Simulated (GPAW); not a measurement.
NbCo3:

```
CELL_PARAMETERS angstrom
3.61448 0.00000 0.00000
0.00000 3.61448 0.00000
0.00000 0.00000 3.61448
ATOMIC_POSITIONS crystal
Nb 0.00000 0.00000 0.00000
Co 0.00000 0.50000 0.50000
Co 0.50000 0.00000 0.50000
Co 0.50000 0.50000 0.00000
```

The cell comes from a database or a generator and needn't be the stable form of this composition.

Base run:

* Program: GPAW 26.7.0
* Functional: PBEsol
* Potentials or basis: PAW data sets generated in the run's folder for this functional
* Cutoff: 600 eV
* Basis: pw
* k mesh: 7 × 7 × 7
* Occupations: fermi-dirac, width 0.05 eV
* Spin: collinear spin, ferromagnetic start
* Starting moments: [0.0, 2.0, 2.0, 2.0] μB
* Hubbard terms: Co d U = 4 eV

Its results: pressure 2.7 GPa; net moment 2.00 μB per cell; site moments Nb -0.64; Co +1.11 μB.

Question: The run is repeated on the same cell with these changes: hubbard terms from Co d U = 4 eV to Co d U = 1 eV. What comes out?

Answer: Pressure -3.7 GPa; net moment 1.77 μB per cell; site moments Nb -0.31; Co +0.77 μB.

Caveats: the U is typed as a test and isn't derived for this compound.

Not every run made on this cell is shown here.

Of two timed runs behind this (PBEsol+U band structure; inputs of 4 atoms), the shorter needed 4.7 min of wall time and the longer 5.1 min, on one thread of Arm Neoverse V1. The hosts were shared with other jobs.
